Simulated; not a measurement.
## Sc2ZnS4: do the settings matter for the field gradients?

Cell: a computed structure from the Materials Project (it need not be an observed phase), atoms as given.

Space group Fd-3m:1 (No. 227); a = 10.5004 Å.

```csv
site,Wyckoff,site symmetry,x,y,z
Sc,16c,.-3m,0.6250,0.3750,0.8750
Zn,8b,-43m,0.2500,0.2500,0.7500
S,32e,.3m,0.3794,0.6206,0.1206
```

One atom of each set is listed; the run and its k-mesh use a cell of 14 atoms with edges of 7.42, 7.42, 7.42 Å.

Reference run. Level of theory: DFT, PBE, plane waves and PAW (field gradients read without the response of the frozen cores, which leaves them typically 4 to 6 % off), scalar-relativistic, 420 eV cutoff, Γ-centred 5×5×5 k-points, Fermi–Dirac smearing 0.02 eV.

Q: The input is changed as follows: `total_charge`: not typed → -1. What happens to V_zz (10²¹ V/m²) and η?

A: 

| site | V_zz reference | η reference | V_zz changed | η changed |
| --- | --- | --- | --- | --- |
| Sc | 0.72 | 0.00 | 0.17 | 0.00 |
| S | 5.78 | 0.00 | 5.52 | 0.00 |

The largest change of V_zz is on Sc, from 0.72 to 0.17. In per cent, |V_zz| changes by -4 on S (all sites that start above 2). Sites without a gradient aren't listed. The changed cell holds a charge of -1 on a uniform background, so it isn't the neutral crystal. It has an odd number of electrons and no spin polarisation, so the extra carrier is shared by both spins and spread out, where a real one carries spin and can localise. The gap no longer holds the Fermi energy in the changed run, so its gradients also hang on the k-mesh and the smearing. SCF iterations: 7 and 9.

On the reference run: With a gap of 0.5 eV on this mesh, small gradients can still move by 0.1 × 10²¹ V/m² or more as the k-mesh gets denser.

Of two timed runs behind this (inputs of 14 atoms), the shorter took 13 s of wall time and the longer 15 s, on one thread of Intel Xeon Platinum 8488C (Sapphire Rapids). Launch command: `dft run input.yaml --threads 1 --pin off --max-ram 3072MiB --backend cpu --events-out ev --progress --plain --runs-dir out`. The hosts were shared with other jobs. The program was a development build.
